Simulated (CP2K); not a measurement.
# CaS (Oldhamite) under changes of volume

One of the cells (22.979 Å³/atom); the others are scaled copies at fixed shape and fractional positions:

```
CELL_PARAMETERS angstrom
4.02061 0.00000 0.00000
2.01030 3.48195 0.00000
2.01030 1.16065 3.28281
ATOMIC_POSITIONS crystal
Ca 0.00000 0.00000 0.00000
S 0.50000 0.50000 0.50000
```

| Property | Result |
| --- | --- |
| Program | CP2K 2026.2 |
| Functional | PBE |
| Potentials or basis | POTENTIAL_UZH Ca GTH-PBE-q10, S GTH-PBE-q6; TZVP-MOLOPT-PBE-GTH basis |
| Density cutoff | 6123 eV |
| k mesh | 8 × 8 × 8 |
| Occupations | fermi-dirac, width 0.05 eV |
| Spin | no spin polarisation |

```tsv
volume (Å³/atom)	energy over the lowest point (meV/atom)	pressure (GPa)	gap on the mesh (eV)
21.600	?	?	?
22.060	16.11	3.9	2.48
22.519	6.98	2.5	2.53
22.979	1.74	1.2	2.57
23.439	0.00	0.0	2.62
23.898	1.44	-1.0	2.66
24.358	5.75	-2.0	2.69
```

What does the run at 21.600 Å³/atom give?

Energy over the lowest point 29.53 meV/atom; pressure 5.5 GPa; gap on the mesh 2.42 eV.

Worked out: A Birch-Murnaghan fit of order 3 (a polynomial in V^(-2/3)) to the other rows has its minimum at 23.45 Å³/atom with B0 = V·E''(V) = 56 GPa and B' = 4.2. It gives 29.57 meV/atom at 21.600 Å³/atom, against the run's 29.53, and -dE/dV = 5.5 GPa, against 5.5. A straight line through the other rows of the gap, of slope 2.15 eV per unit of ln V, extrapolates to 2.44 eV, against the run's 2.42.

Energies are extrapolated to zero smearing.

Caveats: the basis of atomic orbitals isn't converged, which shifts pressures, moduli and gaps.

A mesh can miss the band edges.

Run times: 7 timed runs behind this (PBE single point; inputs of 2 atoms) needed 17 to 22 s of wall time each (median 21 s), on one thread of Arm Neoverse V1. Launch command: `OMP_NUM_THREADS=1 cp2k.psmp -i cas_eos.inp -o cas_eos.out`. The hosts were shared with other jobs, which can slow a run.
